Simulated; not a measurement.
Theory: DFT PBE, scalar-relativistic, plane waves, PAW. Settings: cutoff 420 eV, Γ-centred meshes spaced at most about 0.3 Å⁻¹, and about 0.25 Å⁻¹ or finer for metals (2π included), Gaussian smearing. No spin polarisation.

These are static total energies at zero pressure.

Compare these two cells of NaAg2, each relaxed at this level.

A.

```yaml
crystal:
  lattice:
    - [3.04198, 0.00000, 0.00000]
    - [-1.52099, 2.63443, 0.00000]
    - [0.00000, 0.00000, 7.45927]
  atoms:
    - { symbol: Na, position: [0.00000, 0.00000, 0.00000] }
    - { symbol: Ag, position: [0.33333, 0.66667, 0.34303] }
    - { symbol: Ag, position: [0.66667, 0.33333, 0.65697] }
```

B.

```yaml
crystal:
  lattice:
    - [0.00000, 4.01076, 4.01076]
    - [4.01076, 0.00000, 4.01076]
    - [4.01076, 4.01076, 0.00000]
  atoms:
    - { symbol: Na, position: [0.50000, 0.50000, 0.50000] }
    - { symbol: Na, position: [0.75000, 0.75000, 0.75000] }
    - { symbol: Ag, position: [0.12500, 0.12500, 0.12500] }
    - { symbol: Ag, position: [0.62500, 0.12500, 0.12500] }
    - { symbol: Ag, position: [0.12500, 0.12500, 0.62500] }
    - { symbol: Ag, position: [0.12500, 0.62500, 0.12500] }
```

**Question.** Which form is favoured at zero pressure, and by what margin per atom?

**Answer.** B is lower, by 148 meV/atom. A has space group P-3m1 (No. 164), 19.9 Å³/atom and no gap on its mesh; B has the cubic Laves (C15) type, space group Fd-3m (No. 227), 21.5 Å³/atom and no gap. Counting all near atoms (those within 1.25 times the shortest distance at each site; a plus sign parts nearer from farther groups), A has Na 12, Ag 12 and B has Na 16, Ag 6+6. The lower one is the more open, so pressure narrows the difference. In A, around Na lie 6 Na at 3.04 Å and 6 Ag at 3.10 Å; around Ag lie 9 Ag at 2.93–3.04 Å and 3 Na at 3.10 Å. In B, around Na lie 12 Ag at 3.33 Å and 4 Na at 3.47 Å; Ag is surrounded by 6 Ag at 2.84 Å and 6 Na at 3.33 Å. Origin: A, invented; B, reached from a cell as deposited in COD, among other starts.

Cells relaxed within their symmetry can be saddle points.
